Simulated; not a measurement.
**CaMgC2O6: a short molecular-dynamics run**

What does CaMgC2O6 do over 60 steps of 3 fs under a Langevin thermostat at 2000 K? The cell is a database structure of 10 atoms, taken as it stands, without a relaxation.

Program: an electronic-structure code. Level of theory: DFT PBE, plane waves, PAW, scalar-relativistic, no spin polarisation. These are calculated values, not measurements.

## Step 1: Starting point

The cell holds 10 atoms (C2CaMgO6): a = 4.837 Å, b = 4.837 Å, c = 6.052 Å, α = 113.56°, β = 113.56°, γ = 60.00°.

Coordinates:

```cif
data_structure
_symmetry_space_group_name_H-M 'P 1'
_symmetry_Int_Tables_number 1
_cell_length_a 4.8372
_cell_length_b 4.8372
_cell_length_c 6.0521
_cell_angle_alpha 113.555
_cell_angle_beta 113.555
_cell_angle_gamma 60.000
_cell_volume 108.80
loop_
_atom_site_label
_atom_site_type_symbol
_atom_site_fract_x
_atom_site_fract_y
_atom_site_fract_z
_atom_site_occupancy
Ca1 Ca 0.00000 0.00000 0.00000 1
Mg1 Mg 0.50000 0.50000 0.50000 1
C1 C 0.24350 0.24350 0.73050 1
C2 C 0.75650 0.75650 0.26950 1
O1 O 0.48140 0.97190 0.73200 1
O2 O 0.27870 0.48140 0.73200 1
O3 O 0.97190 0.27870 0.73200 1
O4 O 0.51860 0.02810 0.26800 1
O5 O 0.72130 0.51860 0.26800 1
O6 O 0.02810 0.72130 0.26800 1
```

## Step 2: Molecular dynamics

File input.yaml:

```yaml
crystal:
  lattice:
    - [2.41859293, 4.18912585, -1.3e-07]
    - [-2.41859293, 4.18912585, -1.3e-07]
    - [0.0, -2.7927504, 5.36917809]
  atoms:
    - { symbol: Ca, position: [0.0, 0.0, 0.0] }
    - { symbol: Mg, position: [0.5, 0.5, 0.5] }
    - { symbol: C, position: [0.2435, 0.2435, 0.7305] }
    - { symbol: C, position: [0.7565, 0.7565, 0.2695] }
    - { symbol: O, position: [0.4814, 0.9719, 0.732] }
    - { symbol: O, position: [0.2787, 0.4814, 0.732] }
    - { symbol: O, position: [0.9719, 0.2787, 0.732] }
    - { symbol: O, position: [0.5186, 0.0281, 0.268] }
    - { symbol: O, position: [0.7213, 0.5186, 0.268] }
    - { symbol: O, position: [0.0281, 0.7213, 0.268] }
kpoints:
  mp_grid: { grid: [5, 5, 4] }
magnetization:
  spin_polarized: false
scf:
  occupations: { method: cold, width: 0.15 }
hamiltonian:
  pseudopotentials: { kind: paw }
  xc: pbe
basis:
  ecutwfc: 420
md:
  timestep: 3.0
  n_steps: 60
  ensemble: nvt_langevin
  temperature: 2000.0
  initial_velocities: maxwell_boltzmann
  seed: 691407
```

On the command line:

```
$ dft run input.yaml --threads 2 --pin off --max-ram 2560MiB --backend cpu --events-out ev --progress --plain --runs-dir out
```

What it wrote:

```text
Warning: md: disabling space-group detection — thermal motion breaks the input geometry's symmetry, so no spatial operation reduces the k-mesh or symmetrises the density; time reversal is kept, so that k and −k are solved as one point where they differ and the mesh holds both, and exact exchange and, on two spinor components, a DFT+U term hold to it where the run has them: on two components no moment then forms, and a state that bears one, which a typed moment (crystal.atoms[].spin; refused beside efield: under a hybrid functional) reaches, can lie lower, under hf by electronvolts; crystal.symmetry.detect: false (a key that needs symmetry detection or time reversal refuses this as the deck is read) with time_reversal: false beside it drops time reversal too
Warning: RAYON_NUM_THREADS=2 ignored (pool sized by the plan → 2); use --threads N
Engine: dft, x86_64-unknown-linux-gnu
Pseudopotentials: kind: paw
Pseudopotential: Ca, paw, valence charge 10, recommended cutoff 420 eV (normal), Ca.paw
Pseudopotential: Mg, paw, valence charge 10, recommended cutoff 420 eV (normal), Mg.paw
Pseudopotential: C, paw, valence charge 4, recommended cutoff 420 eV (normal), C.paw
Pseudopotential: O, paw, valence charge 6, recommended cutoff 420 eV (normal), O.paw
Functional definition: PBE
  parameter kappa = 0.804
  parameter beta = 0.06672455060314922
  exchange = pbe_x(kappa = kappa, mu = beta*pi^2/3)
  correlation = pbe_c(beta = beta)
Crystal: 10 atoms, lattice volume = 108.799 Å³
Basis set: ecut = 420 eV, 2105 PW (Γ), exchange–correlation on 72×72×90 points (8 copies of the dense FFT grid, shifted against one another)
Bands: 42, of which v1, the nominal top of the filled ones, is band 32 counted from 1 (31 counted from 0)
Symmetry: 1 space group operations
k-points: 51 of 100 (time reversal used)
Non-local potential: Ca, projectors of the file, l = 0: 3, l = 1: 2, l = 2: 2
Non-local potential: Mg, projectors of the file, l = 0: 3, l = 1: 2, l = 2: 1
Non-local potential: C, projectors of the file, l = 0: 2, l = 1: 2, l = 2: 1
Non-local potential: O, projectors of the file, l = 0: 2, l = 1: 2, l = 2: 1
PAW form: soft (Blöchl's): semilocal exchange-correlation on the pseudo side does not see the compensation charge
PAW one-centre angular grid: Ca, 110 points (default); XC on 64 Gauss nodes
PAW one-centre angular grid: Mg, 110 points (default); XC on 64 Gauss nodes
PAW one-centre angular grid: C, 110 points (default); XC on 64 Gauss nodes
PAW one-centre angular grid: O, 110 points (default); XC on 64 Gauss nodes
Initial density: superposition of atomic densities (neutral atoms: chi_scale 0, normalization atom), corrected by the library's trained network
Initial wavefunctions: pseudopotential atomic-orbital guess
Functional: x = pbe(κ = 0.804, μ = 0.2195149727645171), c = pbe(β = 0.06672455060314922)
SCF iter   1: F=—  HF=-7653.300874 eV  |F-HF|=—  |Δ(HF+E_count)|=         —  Δρ=1.58e-3  dr2=1.46e-3  ethr=1.77e-3  ⟨swp⟩=10.7  Hψ=11579  notcnv=0
preconditioner: auto → Resta (q_TF=auto, 2.497 Å⁻¹)  ε∞=3.4  [insulator: Δε(μ)=5.372 eV  Ē_g=16.950 eV  σ=0.150 eV  W_gap=1.00  n_scr=28 (ndim 8)  ℏωp=26.2 eV  f_vac=0.038  D(μ)=-0.00/eV (n_scr^D=0)  ε∞_Penn≈3.4]
SCF iter   2: F=—  HF=-7653.303815 eV  |F-HF|=—  |Δ(HF+E_count)|=   2.94e-3  S|Δr|=    0.00e0  Δρ=9.85e-4  dr2=6.65e-4  ethr=2.28e-6  ⟨swp⟩=3.0  Hψ=4621  notcnv=0
SCF iter   3: F=—  HF=-7653.304218 eV  |F-HF|=—  |Δ(HF+E_count)|=   4.03e-4  S|Δr|=    0.00e0  Δρ=5.80e-4  dr2=2.06e-4  ethr=1.04e-6  ⟨swp⟩=2.2  Hψ=2900  notcnv=0
SCF iter   4: F=—  HF=-7653.304794 eV  |F-HF|=—  |Δ(HF+E_count)|=   5.76e-4  S|Δr|=    0.00e0  Δρ=1.17e-4  dr2=8.73e-6  ethr=3.21e-7  ⟨swp⟩=2.0  Hψ=3409  notcnv=0
SCF iter   5: F=—  HF=-7653.304808 eV  |F-HF|=—  |Δ(HF+E_count)|=   1.41e-5  S|Δr|=    0.00e0  Δρ=4.10e-5  dr2=8.83e-7  ethr=1.36e-8  ⟨swp⟩=2.0  Hψ=3271  notcnv=0
SCF iter   6: F=—  HF=-7653.304810 eV  |F-HF|=—  |Δ(HF+E_count)|=   1.71e-6  S|Δr|=    0.00e0  Δρ=8.59e-6  dr2=6.24e-8  ethr=1.38e-9  ⟨swp⟩=2.0  Hψ=3277  notcnv=0
SCF iter   7: F=—  HF=-7653.304810 eV  |F-HF|=—  |Δ(HF+E_count)|=   6.01e-8  S|Δr|=    0.00e0  Δρ=5.74e-6  dr2=3.07e-8  ethr=1.56e-11  ⟨swp⟩=5.0  Hψ=8344  notcnv=0
SCF iter   8: F=-7653.304810 eV  HF=-7653.304810 eV  |F-HF|=2.37e-9  |Δ(HF+E_count)|=   4.45e-9  S|Δr|=    0.00e0  Δρ=1.43e-6  dr2=4.11e-9  ethr=1.56e-11  ⟨swp⟩=3.0  Hψ=8289  notcnv=0
SCF 1 converged in 8 iterations: F = -7653.304810 eV  dr2 = 4.11e-9
md step     0: t =     0.00 fs  T =  1800.0 K  F+E_penalty+E_count = -7653.30481020 eV  E_kin = 2.326680 eV  (8 SCF iters)
Initial density: handed on by an earlier stage of this run
Initial wavefunctions: those handed on with the density
iter 1 solved again at ethr=5.46e-4 eV; its pass at ethr=3.10e-3 eV (dr2=3.49e-1 eV) is discarded
SCF iter   1: F=—  HF=-7652.573181 eV  |F-HF|=—  |Δ(HF+E_count)|=         —  Δρ=2.55e-2  dr2=3.52e-1  ethr=5.46e-4  ⟨swp⟩=1.0  Hψ=12224  notcnv=0
preconditioner: auto → Resta (q_TF=auto, 2.497 Å⁻¹)  ε∞=3.4  [insulator: Δε(μ)=5.123 eV  Ē_g=16.885 eV  σ=0.150 eV  W_gap=1.00  n_scr=28 (ndim 8)  ℏωp=26.2 eV  f_vac=0.035  D(μ)=0.00/eV (n_scr^D=0)  ε∞_Penn≈3.4]
SCF iter   2: F=—  HF=-7652.480002 eV  |F-HF|=—  |Δ(HF+E_count)|=   9.32e-2  S|Δr|=    0.00e0  Δρ=1.20e-2  dr2=8.85e-2  ethr=5.46e-4  ⟨swp⟩=2.0  Hψ=3642  notcnv=0
SCF iter   3: F=—  HF=-7652.454039 eV  |F-HF|=—  |Δ(HF+E_count)|=   2.60e-2  S|Δr|=    0.00e0  Δρ=3.42e-3  dr2=8.72e-3  ethr=1.38e-4  ⟨swp⟩=2.0  Hψ=3519  notcnv=0
SCF iter   4: F=—  HF=-7652.452441 eV  |F-HF|=—  |Δ(HF+E_count)|=   1.60e-3  S|Δr|=    0.00e0  Δρ=9.03e-4  dr2=1.12e-3  ethr=1.36e-5  ⟨swp⟩=2.0  Hψ=3863  notcnv=0
SCF iter   5: F=—  HF=-7652.452531 eV  |F-HF|=—  |Δ(HF+E_count)|=   8.95e-5  S|Δr|=    0.00e0  Δρ=3.62e-4  dr2=1.16e-4  ethr=1.75e-6  ⟨swp⟩=2.1  Hψ=2951  notcnv=0
SCF iter   6: F=—  HF=-7652.452555 eV  |F-HF|=—  |Δ(HF+E_count)|=   2.44e-5  S|Δr|=    0.00e0  Δρ=1.57e-4  dr2=1.91e-5  ethr=1.81e-7  ⟨swp⟩=2.0  Hψ=3342  notcnv=0
SCF iter   7: F=—  HF=-7652.452559 eV  |F-HF|=—  |Δ(HF+E_count)|=   3.94e-6  S|Δr|=    0.00e0  Δρ=3.32e-5  dr2=9.02e-7  ethr=2.99e-8  ⟨swp⟩=2.0  Hψ=3365  notcnv=0
SCF iter   8: F=—  HF=-7652.452563 eV  |F-HF|=—  |Δ(HF+E_count)|=   3.67e-6  S|Δr|=    0.00e0  Δρ=1.35e-5  dr2=1.57e-7  ethr=1.41e-9  ⟨swp⟩=2.0  Hψ=3328  notcnv=0
SCF iter   9: F=—  HF=-7652.452563 eV  |F-HF|=—  |Δ(HF+E_count)|=   2.72e-8  S|Δr|=    0.00e0  Δρ=5.14e-6  dr2=2.21e-8  ethr=2.46e-10  ⟨swp⟩=2.0  Hψ=3344  notcnv=0
SCF iter  10: F=-7652.452563 eV  HF=-7652.452563 eV  |F-HF|=9.65e-10  |Δ(HF+E_count)|=   6.03e-9  S|Δr|=    0.00e0  Δρ=1.32e-6  dr2=1.56e-9  ethr=1.56e-11  ⟨swp⟩=4.3  Hψ=7051  notcnv=0
SCF 2 converged in 10 iterations: F = -7652.452563 eV  dr2 = 1.56e-9
md step     1: t =     3.00 fs  T =  1582.5 K  F+E_penalty+E_count = -7652.45256268 eV  E_kin = 2.045553 eV  (10 SCF iters)
iter 1 solved again at ethr=3.82e-4 eV; its pass at ethr=3.10e-3 eV (dr2=2.45e-1 eV) is discarded
SCF iter   1: F=—  HF=-7653.070791 eV  |F-HF|=—  |Δ(HF+E_count)|=         —  Δρ=2.02e-2  dr2=2.48e-1  ethr=3.82e-4  ⟨swp⟩=1.0  Hψ=12234  notcnv=0
preconditioner: auto → Resta (q_TF=auto, 2.497 Å⁻¹)  ε∞=3.5  [insulator: Δε(μ)=4.609 eV  Ē_g=16.590 eV  σ=0.150 eV  W_gap=1.00  n_scr=28 (ndim 8)  ℏωp=26.2 eV  f_vac=0.031  D(μ)=0.00/eV (n_scr^D=0)  ε∞_Penn≈3.5]
SCF iter   2: F=—  HF=-7653.003679 eV  |F-HF|=—  |Δ(HF+E_count)|=   6.71e-2  S|Δr|=    0.00e0  Δρ=8.79e-3  dr2=3.99e-2  ethr=3.82e-4  ⟨swp⟩=2.0  Hψ=3442  notcnv=0
SCF iter   3: F=—  HF=-7652.995343 eV  |F-HF|=—  |Δ(HF+E_count)|=   8.34e-3  S|Δr|=    0.00e0  Δρ=2.08e-3  dr2=3.10e-3  ethr=6.23e-5  ⟨swp⟩=2.0  Hψ=3326  notcnv=0
SCF iter   4: F=—  HF=-7652.994942 eV  |F-HF|=—  |Δ(HF+E_count)|=   4.01e-4  S|Δr|=    0.00e0  Δρ=7.26e-4  dr2=4.69e-4  ethr=4.84e-6  ⟨swp⟩=2.0  Hψ=3519  notcnv=0
SCF iter   5: F=—  HF=-7652.994968 eV  |F-HF|=—  |Δ(HF+E_count)|=   2.57e-5  S|Δr|=    0.00e0  Δρ=2.20e-4  dr2=6.03e-5  ethr=7.32e-7  ⟨swp⟩=2.0  Hψ=3053  notcnv=0
```

## Step 3: The output, continued

The log, continued:

```text
SCF iter   6: F=—  HF=-7652.994983 eV  |F-HF|=—  |Δ(HF+E_count)|=   1.53e-5  S|Δr|=    0.00e0  Δρ=1.63e-4  dr2=2.22e-5  ethr=9.43e-8  ⟨swp⟩=2.0  Hψ=3160  notcnv=0
SCF iter   7: F=—  HF=-7652.994983 eV  |F-HF|=—  |Δ(HF+E_count)|=   1.61e-8  S|Δr|=    0.00e0  Δρ=2.61e-5  dr2=5.21e-7  ethr=3.47e-8  ⟨swp⟩=2.0  Hψ=3174  notcnv=0
SCF iter   8: F=—  HF=-7652.994984 eV  |F-HF|=—  |Δ(HF+E_count)|=   4.59e-7  S|Δr|=    0.00e0  Δρ=1.19e-5  dr2=1.16e-7  ethr=8.15e-10  ⟨swp⟩=2.0  Hψ=3508  notcnv=0
SCF iter   9: F=—  HF=-7652.994984 eV  |F-HF|=—  |Δ(HF+E_count)|=  7.87e-10  S|Δr|=    0.00e0  Δρ=4.06e-6  dr2=1.39e-8  ethr=1.81e-10  ⟨swp⟩=2.0  Hψ=3466  notcnv=0
SCF iter  10: F=-7652.994984 eV  HF=-7652.994984 eV  |F-HF|=1.05e-9  |Δ(HF+E_count)|=   4.96e-9  S|Δr|=    0.00e0  Δρ=1.16e-6  dr2=1.22e-9  ethr=1.56e-11  ⟨swp⟩=4.0  Hψ=7010  notcnv=0
SCF 3 converged in 10 iterations: F = -7652.994984 eV  dr2 = 1.22e-9
md step     2: t =     6.00 fs  T =  1920.5 K  F+E_penalty+E_count = -7652.99498370 eV  E_kin = 2.482438 eV  (10 SCF iters)
[... from here on, the SCF cycles and remarks between the steps are left out ...]
md step     3: t =     9.00 fs  T =  1625.1 K  F+E_penalty+E_count = -7652.79039554 eV  E_kin = 2.100562 eV  (10 SCF iters)
md step     4: t =    12.00 fs  T =  1344.5 K  F+E_penalty+E_count = -7652.06035743 eV  E_kin = 1.737886 eV  (10 SCF iters)
md step     5: t =    15.00 fs  T =  1054.4 K  F+E_penalty+E_count = -7651.56077656 eV  E_kin = 1.362872 eV  (9 SCF iters)
md step     6: t =    18.00 fs  T =   998.8 K  F+E_penalty+E_count = -7651.34456728 eV  E_kin = 1.291088 eV  (10 SCF iters)
md step     7: t =    21.00 fs  T =  1317.2 K  F+E_penalty+E_count = -7651.63008457 eV  E_kin = 1.702637 eV  (10 SCF iters)
md step     8: t =    24.00 fs  T =  1544.3 K  F+E_penalty+E_count = -7652.18889426 eV  E_kin = 1.996149 eV  (10 SCF iters)
md step     9: t =    27.00 fs  T =  1793.9 K  F+E_penalty+E_count = -7652.63463879 eV  E_kin = 2.318806 eV  (10 SCF iters)
md step    10: t =    30.00 fs  T =  1393.4 K  F+E_penalty+E_count = -7652.28996066 eV  E_kin = 1.801107 eV  (10 SCF iters)
md step    11: t =    33.00 fs  T =   734.2 K  F+E_penalty+E_count = -7651.21000590 eV  E_kin = 0.949052 eV  (10 SCF iters)
md step    12: t =    36.00 fs  T =  1371.0 K  F+E_penalty+E_count = -7652.05445929 eV  E_kin = 1.772204 eV  (10 SCF iters)
md step    13: t =    39.00 fs  T =  1656.6 K  F+E_penalty+E_count = -7652.01018972 eV  E_kin = 2.141365 eV  (10 SCF iters)
md step    14: t =    42.00 fs  T =  1378.8 K  F+E_penalty+E_count = -7651.52594438 eV  E_kin = 1.782216 eV  (10 SCF iters)
md step    15: t =    45.00 fs  T =  1640.2 K  F+E_penalty+E_count = -7651.65928827 eV  E_kin = 2.120105 eV  (10 SCF iters)
md step    16: t =    48.00 fs  T =  1693.5 K  F+E_penalty+E_count = -7651.69625006 eV  E_kin = 2.189075 eV  (10 SCF iters)
md step    17: t =    51.00 fs  T =  1767.5 K  F+E_penalty+E_count = -7651.85718489 eV  E_kin = 2.284717 eV  (9 SCF iters)
md step    18: t =    54.00 fs  T =  1624.9 K  F+E_penalty+E_count = -7652.06261690 eV  E_kin = 2.100306 eV  (9 SCF iters)
md step    19: t =    57.00 fs  T =  1433.2 K  F+E_penalty+E_count = -7651.66320645 eV  E_kin = 1.852589 eV  (10 SCF iters)
md step    20: t =    60.00 fs  T =  1184.1 K  F+E_penalty+E_count = -7651.20242445 eV  E_kin = 1.530562 eV  (9 SCF iters)
md step    21: t =    63.00 fs  T =  2030.4 K  F+E_penalty+E_count = -7652.55380853 eV  E_kin = 2.624453 eV  (10 SCF iters)
md step    22: t =    66.00 fs  T =  1914.6 K  F+E_penalty+E_count = -7652.43618735 eV  E_kin = 2.474813 eV  (9 SCF iters)
md step    23: t =    69.00 fs  T =  1222.6 K  F+E_penalty+E_count = -7651.43324748 eV  E_kin = 1.580355 eV  (10 SCF iters)
md step    24: t =    72.00 fs  T =  1198.7 K  F+E_penalty+E_count = -7651.39149459 eV  E_kin = 1.549435 eV  (9 SCF iters)
md step    25: t =    75.00 fs  T =  1711.5 K  F+E_penalty+E_count = -7652.32370581 eV  E_kin = 2.212296 eV  (9 SCF iters)
md step    26: t =    78.00 fs  T =  1449.5 K  F+E_penalty+E_count = -7651.95269827 eV  E_kin = 1.873612 eV  (9 SCF iters)
md step    27: t =    81.00 fs  T =  1111.1 K  F+E_penalty+E_count = -7651.37513986 eV  E_kin = 1.436191 eV  (9 SCF iters)
md step    28: t =    84.00 fs  T =  1550.6 K  F+E_penalty+E_count = -7652.03091967 eV  E_kin = 2.004368 eV  (9 SCF iters)
md step    29: t =    87.00 fs  T =  1640.9 K  F+E_penalty+E_count = -7652.38817343 eV  E_kin = 2.121051 eV  (10 SCF iters)
md step    30: t =    90.00 fs  T =  1513.7 K  F+E_penalty+E_count = -7652.30535257 eV  E_kin = 1.956666 eV  (10 SCF iters)
md step    31: t =    93.00 fs  T =  1297.6 K  F+E_penalty+E_count = -7652.14094612 eV  E_kin = 1.677301 eV  (9 SCF iters)
md step    32: t =    96.00 fs  T =  1411.2 K  F+E_penalty+E_count = -7652.30704538 eV  E_kin = 1.824066 eV  (9 SCF iters)
md step    33: t =    99.00 fs  T =  2029.5 K  F+E_penalty+E_count = -7652.72245016 eV  E_kin = 2.623296 eV  (9 SCF iters)
md step    34: t =   102.00 fs  T =  1509.0 K  F+E_penalty+E_count = -7652.31623037 eV  E_kin = 1.950484 eV  (10 SCF iters)
md step    35: t =   105.00 fs  T =  1122.2 K  F+E_penalty+E_count = -7651.63765943 eV  E_kin = 1.450518 eV  (9 SCF iters)
md step    36: t =   108.00 fs  T =  1359.6 K  F+E_penalty+E_count = -7652.51862162 eV  E_kin = 1.757411 eV  (9 SCF iters)
md step    37: t =   111.00 fs  T =  1660.8 K  F+E_penalty+E_count = -7652.72974466 eV  E_kin = 2.146751 eV  (10 SCF iters)
md step    38: t =   114.00 fs  T =  1371.0 K  F+E_penalty+E_count = -7652.34741547 eV  E_kin = 1.772121 eV  (10 SCF iters)
md step    39: t =   117.00 fs  T =  1117.8 K  F+E_penalty+E_count = -7651.99176328 eV  E_kin = 1.444922 eV  (9 SCF iters)
md step    40: t =   120.00 fs  T =  1224.5 K  F+E_penalty+E_count = -7652.14907783 eV  E_kin = 1.582830 eV  (9 SCF iters)
md step    41: t =   123.00 fs  T =  1722.1 K  F+E_penalty+E_count = -7652.46248213 eV  E_kin = 2.226047 eV  (10 SCF iters)
md step    42: t =   126.00 fs  T =  1632.1 K  F+E_penalty+E_count = -7652.33933271 eV  E_kin = 2.109709 eV  (10 SCF iters)
md step    43: t =   129.00 fs  T =  1256.0 K  F+E_penalty+E_count = -7651.86200268 eV  E_kin = 1.623541 eV  (9 SCF iters)
md step    44: t =   132.00 fs  T =  1031.2 K  F+E_penalty+E_count = -7651.41746444 eV  E_kin = 1.332875 eV  (10 SCF iters)
md step    45: t =   135.00 fs  T =  1585.8 K  F+E_penalty+E_count = -7651.89637721 eV  E_kin = 2.049751 eV  (10 SCF iters)
md step    46: t =   138.00 fs  T =  1890.4 K  F+E_penalty+E_count = -7652.29137605 eV  E_kin = 2.443579 eV  (9 SCF iters)
md step    47: t =   141.00 fs  T =  1849.2 K  F+E_penalty+E_count = -7652.42249091 eV  E_kin = 2.390275 eV  (10 SCF iters)
md step    48: t =   144.00 fs  T =  1823.6 K  F+E_penalty+E_count = -7652.43032058 eV  E_kin = 2.357158 eV  (10 SCF iters)
md step    49: t =   147.00 fs  T =  1837.6 K  F+E_penalty+E_count = -7652.35546328 eV  E_kin = 2.375327 eV  (9 SCF iters)
md step    50: t =   150.00 fs  T =  1989.6 K  F+E_penalty+E_count = -7652.44412988 eV  E_kin = 2.571817 eV  (10 SCF iters)
md step    51: t =   153.00 fs  T =  1987.1 K  F+E_penalty+E_count = -7652.60028291 eV  E_kin = 2.568488 eV  (9 SCF iters)
md step    52: t =   156.00 fs  T =  2078.6 K  F+E_penalty+E_count = -7652.49642565 eV  E_kin = 2.686786 eV  (10 SCF iters)
md step    53: t =   159.00 fs  T =  1754.5 K  F+E_penalty+E_count = -7652.35530801 eV  E_kin = 2.267904 eV  (9 SCF iters)
md step    54: t =   162.00 fs  T =  1810.6 K  F+E_penalty+E_count = -7652.27505118 eV  E_kin = 2.340349 eV  (9 SCF iters)
md step    55: t =   165.00 fs  T =  1519.0 K  F+E_penalty+E_count = -7652.09611973 eV  E_kin = 1.963477 eV  (10 SCF iters)
md step    56: t =   168.00 fs  T =  1572.3 K  F+E_penalty+E_count = -7652.17732360 eV  E_kin = 2.032299 eV  (10 SCF iters)
md step    57: t =   171.00 fs  T =  1745.2 K  F+E_penalty+E_count = -7652.36067876 eV  E_kin = 2.255908 eV  (10 SCF iters)
md step    58: t =   174.00 fs  T =  1578.1 K  F+E_penalty+E_count = -7652.17670915 eV  E_kin = 2.039862 eV  (9 SCF iters)
md step    59: t =   177.00 fs  T =  1172.9 K  F+E_penalty+E_count = -7651.72296211 eV  E_kin = 1.516057 eV  (9 SCF iters)
iter 1 solved again at ethr=1.50e-4 eV; its pass at ethr=3.10e-3 eV (dr2=9.59e-2 eV) is discarded
SCF iter   1: F=—  HF=-7651.448685 eV  |F-HF|=—  |Δ(HF+E_count)|=         —  Δρ=1.38e-2  dr2=9.70e-2  ethr=1.50e-4  ⟨swp⟩=1.0  Hψ=12211  notcnv=0
preconditioner: auto → Resta (q_TF=auto, 2.497 Å⁻¹)  ε∞=3.5  [insulator: Δε(μ)=4.086 eV  Ē_g=16.530 eV  σ=0.150 eV  W_gap=1.00  n_scr=28 (ndim 8)  ℏωp=26.2 eV  f_vac=0.042  D(μ)=-0.00/eV (n_scr^D=0)  ε∞_Penn≈3.5]
SCF iter   2: F=—  HF=-7651.426305 eV  |F-HF|=—  |Δ(HF+E_count)|=   2.24e-2  S|Δr|=    0.00e0  Δρ=6.14e-3  dr2=1.70e-2  ethr=1.50e-4  ⟨swp⟩=2.1  Hψ=3037  notcnv=0
SCF iter   3: F=—  HF=-7651.423599 eV  |F-HF|=—  |Δ(HF+E_count)|=   2.71e-3  S|Δr|=    0.00e0  Δρ=1.91e-3  dr2=2.14e-3  ethr=2.66e-5  ⟨swp⟩=2.0  Hψ=3411  notcnv=0
SCF iter   4: F=—  HF=-7651.423338 eV  |F-HF|=—  |Δ(HF+E_count)|=   2.61e-4  S|Δr|=    0.00e0  Δρ=4.77e-4  dr2=2.51e-4  ethr=3.34e-6  ⟨swp⟩=2.0  Hψ=3518  notcnv=0
SCF iter   5: F=—  HF=-7651.423363 eV  |F-HF|=—  |Δ(HF+E_count)|=   2.49e-5  S|Δr|=    0.00e0  Δρ=2.75e-4  dr2=6.28e-5  ethr=3.92e-7  ⟨swp⟩=2.0  Hψ=3162  notcnv=0
SCF iter   6: F=—  HF=-7651.423354 eV  |F-HF|=—  |Δ(HF+E_count)|=   8.82e-6  S|Δr|=    0.00e0  Δρ=8.95e-5  dr2=6.47e-6  ethr=9.81e-8  ⟨swp⟩=2.0  Hψ=3211  notcnv=0
SCF iter   7: F=—  HF=-7651.423359 eV  |F-HF|=—  |Δ(HF+E_count)|=   4.88e-6  S|Δr|=    0.00e0  Δρ=3.71e-5  dr2=1.18e-6  ethr=1.01e-8  ⟨swp⟩=2.0  Hψ=3111  notcnv=0
SCF iter   8: F=—  HF=-7651.423359 eV  |F-HF|=—  |Δ(HF+E_count)|=   2.16e-8  S|Δr|=    0.00e0  Δρ=1.08e-5  dr2=9.57e-8  ethr=1.85e-9  ⟨swp⟩=2.0  Hψ=3162  notcnv=0
SCF iter   9: F=-7651.423359 eV  HF=-7651.423359 eV  |F-HF|=6.86e-9  |Δ(HF+E_count)|=   8.91e-8  S|Δr|=    0.00e0  Δρ=2.59e-6  dr2=7.56e-9  ethr=1.56e-11  ⟨swp⟩=4.0  Hψ=9041  notcnv=0
SCF 61 converged in 9 iterations: F = -7651.423359 eV  dr2 = 7.56e-9
md step    60: t =   180.00 fs  T =   931.6 K  F+E_penalty+E_count = -7651.42335924 eV  E_kin = 1.204161 eV  (9 SCF iters)
SCF converged after 9 iterations
Stability not checked: this state was not tested for a lower state beside it, because cold or Methfessel-Paxton smearing, or corrected tetrahedra, fill the levels in a way that the test cannot read (fill_not_monotonic; see scf.lower_state_search)
Free energy (F): -7651.423359 eV
Harris-Foulkes:  -7651.423359 eV  (|F-HF|=6.86e-9)
Internal energy: -7651.423359 eV  (E = F + TS)
E sigma→0 (E₀):  -7651.423359 eV
Fermi energy:    7.487224 eV
Step filling:    the computed levels leave a gap of 3.9923 eV = 26.6 smearing widths at the electron count; against every level under it full and every level over it empty, smearing changes F+E_penalty+E_count by -2.48e-81 meV and its σ→0 estimate by -9.86e-78 meV
--- Per-component energies (eV) ---
  E_band       = -622.476637
  E_kinetic    = 1598.495600
  E_local      = -4897.957651  (includes V_loc(G=0)·N_el)
  E_nonlocal   = 502.599291
  E_hartree    = 1695.744551
  E_xc         = -705.616378
  E_vxc        = -893.188169  (∫ρ·V_xc dr)
  E_paw        = -2300.877182  (= ΣΔE_a)
  E_vpaw       = -323.928902  (= ΣTr[D̂ρ^β])
  E_aug_tail   = 0.015018  (compensation charges beyond the density's cutoff)
  E_ewald      = -3543.826609
  E_smearing   = 0.000000  (= −TS)
  E_closure    = -0.000000  (closes the sum)
  Σ components = -7651.423359   (vs F -7651.423359, Δ=0.00e0)
--- Forces (eV/Å), atoms counted from 1 ---
  atom   1  Ca     1.27654249    -0.99661135     0.09077135
  atom   2  Mg    -0.56267107     1.54779742    -1.06977873
  atom   3  C      3.95772832    -5.12648169    -0.21996935
  atom   4  C      2.26680679     1.60651984     2.69410799
  atom   5  O     -2.93540065     3.18254065     1.31094147
  atom   6  O     -1.16638292    -1.52081737     0.45150010
  atom   7  O     -0.25082543     3.27255311    -1.22154189
  atom   8  O     -6.79820594    -0.76362536    -1.06424765
  atom   9  O      0.90480023    -2.67135694    -0.30973333
  atom  10  O      3.30757649     1.46945986    -0.66204401
  max |Σ_I F_I| component: 3.17e-5 eV/Å
--- MD trajectory: 60 steps, t = 0.0 → 180.0 fs ---
  final state: T = 931.6 K   F+E_penalty+E_count = -7651.42335924 eV   E_kin = 1.204161 eV
```

It took 6.6 min on 2 threads of Intel Xeon Platinum 8488C (Sapphire Rapids), shared host; peak memory 0.64 GiB.

(Continued in part 2 of 2.)
